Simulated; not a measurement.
The system is GaP.

```
CELL_PARAMETERS angstrom
0.00000 2.72525 2.72525
2.72525 0.00000 2.72525
2.72525 2.72525 0.00000
ATOMIC_POSITIONS crystal
Ga 0.00000 0.00000 0.00000
P 0.75000 0.75000 0.75000
```

Program: an electronic-structure code. Alike in all runs: potentials or basis all-electron LAPW, scalar-relativistic; no spin polarisation; cell as given; k mesh 8 × 8 × 8; basis error allowed 0.001 eV/atom.

Problem. Order these runs on this cell by their band gap on the k mesh, lowest first.
A. level r2SCAN; cutoff (eV) 278; smearing fermi-dirac 0.05 eV
B. level LDA; cutoff (eV) 279; smearing fermi-dirac 0.05 eV
C. level PBE; cutoff (eV) 278; smearing gaussian 0.012 eV

Solution. B (1.49 eV), C (1.64 eV), A (1.90 eV).

A k mesh can miss the band edges.

Cost: 3 timed runs behind this (inputs of 2 atoms) took 20 to 31 s of wall time each, on one thread of Intel Xeon at 2.5 GHz (Skylake/Cascade Lake). The hosts were shared, and the program was a development build.
